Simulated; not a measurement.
# Understanding NaGdS2 (NaFeO2-type structure) from first principles

**What was measured.** A measured cell of trigonal NaGdS2 (space group R-3m) at 293 K, from the Crystallography Open Database (2022, doi:10.1021/acs.chemmater.1c04105), has a, c = 4.013, 19.919 Å and 23.16 Å³/atom.

Level of theory: DFT, PBE, scalar-relativistic, collinear spin; plane waves to 420 eV with PAW datasets, 10×10×10 k-mesh, Gaussian smearing of 0.05 eV; PAW files: the program's generated set soft_2.

The start was a prototype's sites filled with these elements; the Crystallography Open Database holds the compound in this structure.

The relaxed structure (symmetry read at 0.01 Å). The structure is trigonal, space group R-3m (No. 166). The conventional cell has a = 4.036 Å, b = 4.036 Å, c = 20.024 Å, α = 90.00°, β = 90.00°, γ = 120.00°. Na (site symmetry -3m) is surrounded by 6 S at 2.95 Å. Gd (site symmetry -3m) is surrounded by 6 S at 2.78 Å. S (site symmetry 3m) is surrounded by 3 Gd at 2.78 Å and 3 Na at 2.95 Å. (Shells end 15 % past the nearest neighbour.)

Should it be a metal or an insulator?

Formal charges Na⁺, Gd³⁺, S²⁻ leave Gd³⁺ with an open 4f⁷ shell. A part-filled shell gives a gap only if something splits it: here on each such atom exchange fills one spin channel and leaves the other empty, so the half-filled shell acts almost as a closed one, and the gap is 1.75 eV.

What kind of gap is it?

It is indirect by only 0.01 eV, as good as direct: 1.75 eV. Within 0.6 eV of the edges the projected states are 91 % S 3p at the top of the valence band and 96 % Gd 4f at the bottom of the conduction band. Without a U the empty f levels lie too low, so this edge is partly the functional's doing; with a U it could pass to the Gd d band and the gap widen.

What moment should the f shell carry?

Hund's first rule gives Gd³⁺ with 7 f electrons 7 unpaired spins, a spin moment of 7 μB; the run has 6.90 μB on Gd (atomic spheres) and 7.13 f electrons on orthogonalised orbitals. The moment is close to the ion's, so in this run the shell is localised and nearly fully polarised.

What fixes the bond lengths?

Shannon's ionic radii give a check on the bond lengths: Na⁺ with 6 neighbours 1.02 Å + S²⁻ 1.84 Å = 2.86 Å against a computed mean of 2.95 Å; Gd³⁺ with 6 neighbours 0.94 Å + S²⁻ 1.84 Å = 2.78 Å against a computed mean of 2.78 Å. The largest miss is 3 %; bonds longer than the sum point to crowding of the anions, a structure that doesn't suit these ions, or a functional that overestimates volumes.

How ionic is it?

Bader charges against formal ones: Na +0.85 (+1), Gd +1.84 (+3), S −1.34 (−2). The cations give up 67 % of the formal charge; Bader charges stay under formal ones because the anions' density reaches into the cations' basins.

How stiff is it, in energy terms?

B0·V0 = 42.2 GPa × 23.53 Å³ = 6.21 eV/atom sets the scale: near the minimum ΔE ≈ ½ B0 V0 x², with x = V/V0 − 1, and a pressure of 0.4 GPa squeezes the volume by about 1 %. At the ends of the curve: x = −5.5 % predicts 9.3 meV/atom and the run gives 10.4; x = +10.0 % predicts 31.1 meV/atom and the run gives 26.1. The curve is steeper than the parabola on the compressed side and flatter on the expanded side: the bulk modulus rises with pressure.

All results together:

```
Volume                                                : 23.54 Å³/atom
Band gap                                              : 1.75 eV
Smallest direct gap                                   : 1.77 eV (over both spins)
Magnetic state                                        : ferromagnetic
Site spin moments                                     : Gd 6.90 μB
Spin moment of the cell                               : 7.00 μB
Bader charges                                         : Na 0.85; Gd 1.84; S -1.34 e
f electrons (orthogonalised atomic orbitals)          : Gd 7.13
Formation energy from the elements (0 K, uncorrected) : -1.85 eV/atom
Bulk modulus (Birch–Murnaghan)                        : 42 GPa
Pressure derivative B0′                               : 4.5
```

**Comparison.** The computed cell (4.036, 20.024 Å, 23.54 Å³/atom) differs from the database's by +1.6 % in volume, about +0.5 % in length. PBE usually overestimates volumes by a few per cent. The static lattice also lacks zero-point motion and thermal expansion, roughly 1.2 to 3.1 % in volume at 293 K by Grüneisen's rule, γ·3k_BT/(B0·V0) with γ of 1 to 2.5, so its own overestimate is larger than the figure.

Semilocal functionals without a U place occupied f levels too high and empty ones too low, so gaps that touch them come out too small. Scalar-relativistic only: spin–orbit splittings of the heavy atoms' levels are missing. The run wasn't fully tested for a lower electronic state. Site moments are of spin, integrated over atomic spheres. The moments were started parallel, and the real magnetic order may be another.

Time and hardware: 8 of the runs behind this (inputs of 4 atoms) needed 2 to 2.4 min of wall time each (median 2.2 min), on 2 threads of Arm Neoverse N1. Launch command: `dft run input.yaml --threads 2 --pin off --max-ram 2662MiB --backend cpu --events-out ev --progress --plain --runs-dir out`. The hosts were shared, and the program was a development build.
